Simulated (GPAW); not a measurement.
# Sb (R-3m) in GPAW: equation of state with r2SCAN

Aim: the equation of state of Sb with r2SCAN.

Program: GPAW 26.7.0. These are calculated values, not measurements. Logs are shortened: lines on timing, memory, paths and dates and some standing lists are left out, and cuts for length are marked. The log counts tension as positive stress, the text compression.

### Step 1. Starting point

Symmetry: R-3m, No. 166, trigonal system. Conventional cell: a = 4.308 Å, b = 4.308 Å, c = 11.274 Å, α = 90.00°, β = 90.00°, γ = 120.00°. Sb (site symmetry 3m) is surrounded by 3 Sb at 2.91 Å.

### Step 2. Equation of state, r2SCAN

run.py

```python
from ase import Atoms
from ase.eos import EquationOfState
from ase.io import Trajectory
from ase.units import GPa
from ase.parallel import parprint
from gpaw import GPAW, PW

atoms = Atoms(['Sb', 'Sb'],
              cell=[[2.1542, 1.2437279499, 3.758],
                    [-2.1542, 1.2437279499, 3.758],
                    [0.0, -2.4874558998, 3.758]],
              scaled_positions=[[0.76651, 0.76651, 0.76651],
                                [0.23349, 0.23349, 0.23349]],
              pbc=True)

traj = Trajectory('eos.traj', 'w')
volumes, energies = [], []
for x in [0.94, 0.96, 0.98, 1.0, 1.02, 1.04, 1.06]:
    a = atoms.copy()
    a.set_cell(atoms.cell * x**(1 / 3), scale_atoms=True)
    calc = GPAW(mode=PW(600),
                xc='MGGA_X_R2SCAN+MGGA_C_R2SCAN',
                kpts={'size': (6, 6, 6), 'gamma': True},
                occupations={'name': 'fermi-dirac', 'width': 0.05},
                nbands=25,
                convergence={'density': 1e-05, 'energy': 1e-05},
                maxiter=150,
                txt=f'eos-{x:.2f}.txt')
    a.calc = calc
    energies.append(a.get_potential_energy(force_consistent=True))
    volumes.append(a.get_volume())
    p = -a.get_stress()[:3].mean() / GPa
    calc.write(f'eos-{x:.2f}.gpw')
    traj.write(a)
    parprint(f'{x:.2f} {volumes[-1]:10.4f} A^3 {energies[-1]:14.6f} eV {p:9.3f} GPa', flush=True)

v0, e0, B = EquationOfState(volumes, energies, eos='birchmurnaghan').fit()
parprint(f'V0 = {v0:.4f} A^3, E0 = {e0:.6f} eV, B0 = {B / GPa:.2f} GPa')
```

Potentials or basis: GPAW PAW data sets (gpaw-data 1.2.1), pw.

Launch:

```bash
> OMP_NUM_THREADS=1 mpirun -n 4 gpaw python run.py
```

Standard output:

```text
__  _  _
 | _ |_)|_||  |
 |__||  | ||/\| - 26.7.0

Input parameters:
  mode=PW(ecut=600.0),
  convergence={'density': 1e-05, 'energy': 1e-05},
  kpts=MonkhorstPack(size=(6, 6, 6), gamma=True),
  maxiter=150,
  nbands=25,
  occupations=Occupations(name='fermi-dirac', width=0.05),
  xc=XC(name='MGGA_X_R2SCAN+MGGA_C_R2SCAN')

Diagonalizing LCAO Hamiltonian
Converting LCAO to pw mode

       Sb

       Sb

Atoms  # Å, Bohr magnetons
|   | symbol |         x |         y |        z |    initial magnetic moments |
|---|--------|-----------|-----------|----------|-----------------------------|
| 0 |     Sb |  0.000000 | -0.000000 | 8.465224 | ( 0.0000,  0.0000,  0.0000) |
| 1 |     Sb | -0.000000 | -0.000000 | 2.578629 | ( 0.0000,  0.0000,  0.0000) |

Unit cell  # Å
| periodic |         x |         y |        z |  lengths |    angles |
|----------|-----------|-----------|----------|----------|-----------|
|      yes |  2.110224 |  1.218339 | 3.681285 | 4.414663 | 57.110173 |
|      yes | -2.110224 |  1.218339 | 3.681285 | 4.414663 | 57.110173 |
|      yes |  0.000000 | -2.436677 | 3.681285 | 4.414663 | 57.110173 |

Number of symmetries: 12
Symmetry operations  # r_c * U_cc + t_c -> r_c
|    | kind |            matrix            |
|----|------|------------------------------|
|  0 |  E   |  1, 0, 0,  0, 1, 0,  0, 0, 1 |
|  1 |  σ   |  1, 0, 0,  0, 0, 1,  0, 1, 0 |
|  2 |  σ   |  0, 1, 0,  1, 0, 0,  0, 0, 1 |
|  3 |  C3  |  0, 1, 0,  0, 0, 1,  1, 0, 0 |
|  4 |  C3  |  0, 0, 1,  1, 0, 0,  0, 1, 0 |
|  5 |  σ   |  0, 0, 1,  0, 1, 0,  1, 0, 0 |
|  6 |  C2  |  0, 0,-1,  0,-1, 0, -1, 0, 0 |
|  7 |  S6  |  0, 0,-1, -1, 0, 0,  0,-1, 0 |
|  8 |  S6  |  0,-1, 0,  0, 0,-1, -1, 0, 0 |
|  9 |  C2  |  0,-1, 0, -1, 0, 0,  0, 0,-1 |
| 10 |  C2  | -1, 0, 0,  0, 0,-1,  0,-1, 0 |
| 11 |  i   | -1, 0, 0,  0,-1, 0,  0, 0,-1 |

BZ-sampling:
  Number of BZ points: 216
  Number of IBZ points: 32

  Monkhorst-Pack size: [6, 6, 6]
  Monkhorst-Pack shift: [0.08333333333333333, 0.08333333333333333, 0.08333333333333333]

K-points  # in reciprocal-cell coordinates
|     |                                coordinates |     weight |
|-----|--------------------------------------------|------------|
|   0 | (  0.00000000,   0.00000000,   0.00000000) | 0.00462963 |
|   1 | (  0.16666667,   0.00000000,  -0.16666667) | 0.02777778 |
|   2 | (  0.16666667,   0.00000000,   0.00000000) | 0.02777778 |
|   3 | (  0.16666667,   0.16666667,  -0.16666667) | 0.02777778 |
|   4 | (  0.16666667,   0.16666667,   0.00000000) | 0.02777778 |
|   5 | (  0.16666667,   0.16666667,   0.16666667) | 0.00925926 |
|   6 | (  0.33333333,  -0.16666667,  -0.16666667) | 0.02777778 |
|   7 | (  0.33333333,   0.00000000,  -0.33333333) | 0.02777778 |
|   8 | (  0.33333333,   0.00000000,  -0.16666667) | 0.05555556 |
|   9 | (  0.33333333,   0.00000000,   0.00000000) | 0.02777778 |
| ... |                                            |            |
|  31 | (  0.50000000,   0.50000000,   0.50000000) | 0.00462963 |

Plane wave coefficients: 1935
Cutoff: 600.0 eV

Spin-components: 1 (collinear spins)
Bands:           25
Projectors:      12
Spin-degeneracy: 2
Datatype:        complex128

Parallelization:
  kpt:    4
  domain: 1
  band:   1

Density:
  Valence electrons: 30.0
  Components: 1
  Grid points: [25 25 25]
  Charge: 0.0  # |e|

Potential:
  Grid points: [25 25 25]

species:
  Sb:
    name:    Antimony
    Z:       51.0
    valence: 15
    core:    36
    charge:  0.0  # [|e|]
    compensation charges:
      type: gauss
      rc: 0.36  # [Å]
      lmax: 2
    cutoffs:
      filter: 2.23  # [Å]
      core: 2.23  # [Å]
    projectors
    | kind |    occ | energy [eV] | rcut [Å] |
    |------|--------|-------------|----------|
    |   5s |  2.000 |     -12.815 |    1.154 |
    |   5p |  3.000 |      -4.830 |    1.233 |
    |   4d | 10.000 |     -33.514 |    1.196 |
    |    s |        |      14.396 |    1.154 |
    |    p |        |      22.381 |    1.233 |
    |    d |        |      -6.303 |    1.196 |

    Using partial waves for Sb as LCAO basis

Reference energy: -352563.116496  # eV

eigensolver:
  PPCG
  Converge bands: occupied
  niter=2

density mixing:
  MSR1-Mixer
  Pratt-step length: 0.05
  Maximum mixing coefficient: 0.75
  Old densities: 10
  SVD Regularization: 0.005
  Good broyden scale: 1.0
  Trust region scale: 1.0
  Backstep threshold: 4.0
  History deletion threshold: 6.0
  Fourier metric: weight=20.0, sigma=0.015

occupation numbers:
  Fermi-Dirac:
    width: 0.0500  # eV

poisson solver:
  ecut: 4800.0  # eV

xc functional:
  name: MGGA_X_R2SCAN+MGGA_C_R2SCAN with 2 nearest neighbor stencil

convergence criteria:
- Maximum integral of absolute [dens]ity change: 1e-05 electrons / valence electron
- Maximum [total energy] change in last 3 cyles: 1e-05 eV / valence electron
- Maximum integral of absolute [eigenst]ate change: 4e-08 eV^2 / valence electron
maximum number of iterations: 150

SCF iterations
|iter     | |      energy | eigst |  dens |
|---------|-|-------------|-------|-------|
|iter:   1| |  -41.713350 | +0.47 |       |
|iter:   2| |  -38.530563 | -0.95 | -1.68 |
|iter:   3| |-2427342.810061 | +5.84 | -1.65 |
|iter:   4| |  -19.217104 | +2.63 | +2.13 |
|iter:   5| |  -38.271038 | +1.01 | -1.13 |
|iter:   6| |  -38.566354 | -0.17 | -1.94 |
|iter:   7| |  -38.574399 | -1.99 | -2.08 |
|iter:   8| |  -38.573566 | -3.03 | -2.13 |
|iter:   9| |  -38.574258 | -4.12 | -2.38 |
|iter:  10| |  -38.576693 | -3.37 | -2.48 |
|iter:  11| |  -38.577249 | -3.95 | -2.82 |
|iter:  12| |  -38.576987 | -4.97 | -2.67 |
|iter:  13| |  -38.576809 | -4.75 | -2.82 |
|iter:  14| |  -38.576777c| -5.18 | -3.18 |
|iter:  15| |  -38.576777c| -6.22 | -3.73 |
|iter:  16| |  -38.576778c| -6.84 | -4.22 |
|iter:  17| |  -38.576778c| -7.43c| -5.12c|

Converged in 17 steps
Energy contributions relative to reference atoms: (reference = -352563.116496)

Energy contributions:
  Kinetic:          11.428045
  Coulomb:         -10.574098
  Zero:              0.028041
  External:          0.000000
  Xc:              -39.457840
  Entropy:          -0.001853
  Spinorbit:         0.000000
  ----------------------------
  Free energy:     -38.577705
  Extrapolated:    -38.576778

dipole moment: (-0.000000, 0.000000, -0.000002)  # |e|*Ang

Fermi level: 7.918
Eigenvalues  # (at kpt = [0.000, 0.000, 0.000])
| band index |      eig [eV] | occ [0-2] |
|------------|---------------|-----------|
|          0 |       -22.795 |     2.000 |
|        ... |               |           |
|          7 |       -22.517 |     2.000 |
|          8 |       -22.424 |     2.000 |
|          9 |       -22.424 |     2.000 |
|         10 |        -6.160 |     2.000 |
|         11 |         3.275 |     2.000 |
|         12 |         5.228 |     2.000 |
[... 8 lines left out ...]
|         21 |        14.718 |     0.000 |
|         22 |        15.106 |     0.000 |
|        ... |               |           |
|         24 |        16.625 |     0.000 |

No gap
No difference between direct/indirect transitions

Stress tensor  # eV/Ang^3
|         x |         y |         z |
|-----------|-----------|-----------|
| -0.038335 | -0.000000 | -0.000000 |
| -0.000000 | -0.038335 | -0.000000 |
| -0.000000 | -0.000000 | -0.032792 |

# Writing to eos-0.94.gpw (mode='')
```

stdout:

```text
0.94    56.7868 A^3     -38.577705 eV     5.846 GPa
0.96    57.9950 A^3     -38.615962 eV     4.234 GPa
0.98    59.2032 A^3     -38.642661 eV     2.795 GPa
1.00    60.4115 A^3     -38.659128 eV     1.522 GPa
1.02    61.6197 A^3     -38.666538 eV     0.385 GPa
1.04    62.8279 A^3     -38.665769 eV    -0.649 GPa
1.06    64.0362 A^3     -38.657548 eV    -1.593 GPa
V0 = 62.0906 A^3, E0 = -38.667143 eV, B0 = 53.35 GPa
```

eos-0.96.txt:

```text
SCF iterations
|iter     | |      energy | eigst |  dens |
|---------|-|-------------|-------|-------|
|iter:   1| |  -41.768533 | +0.44 |       |
|iter:   2| |  -38.569062 | -0.95 | -1.69 |
|iter:   3| |-3061763.082827 | +5.97 | -1.65 |
|iter:   4| |  -19.235367 | +2.62 | +2.18 |
|iter:   5| |  -38.308862 | +0.93 | -1.11 |
|iter:   6| |  -38.603372 | -0.16 | -1.94 |
[... 50 lines left out ...]
|         22 |        14.812 |     0.000 |
|        ... |               |           |
|         24 |        16.218 |     0.000 |

No gap
No difference between direct/indirect transitions

Stress tensor  # eV/Ang^3
|         x |         y |         z |
|-----------|-----------|-----------|
| -0.027757 | -0.000000 |  0.000000 |
|  0.000000 | -0.027757 | -0.000000 |
|  0.000000 | -0.000000 | -0.023762 |

# Writing to eos-0.96.gpw (mode='')
```

Run time: 5.4 min. Hardware: 4 MPI ranks of Arm Neoverse V2, shared host; peak memory 0.63 GiB.

Results:

```yaml
Equilibrium_volume: "31.05 Å³/atom (rough: see the caveat)"
Bulk_modulus_at_fixed_shape_and_positions: 53 GPa (rough)
```

Energy against volume, from the lowest point:
| volume (Å³/atom) | energy (meV/atom) |
| --- | --- |
| 28.393 | 44.42 |
| 28.998 | 25.29 |
| 29.602 | 11.94 |
| 30.206 | 3.70 |
| 30.810 | 0.00 |
| 31.414 | 0.38 |
| 32.018 | 4.49 |

Caveat: the cell was scaled at fixed shape and fractional positions, which overstates the stiffness of a crystal with free parameters, most of all of layers and chains; the PAW data sets were made with another functional, which shifts forces and pressure a little. The run has no spin-orbit coupling, so splittings on Sb are missing.
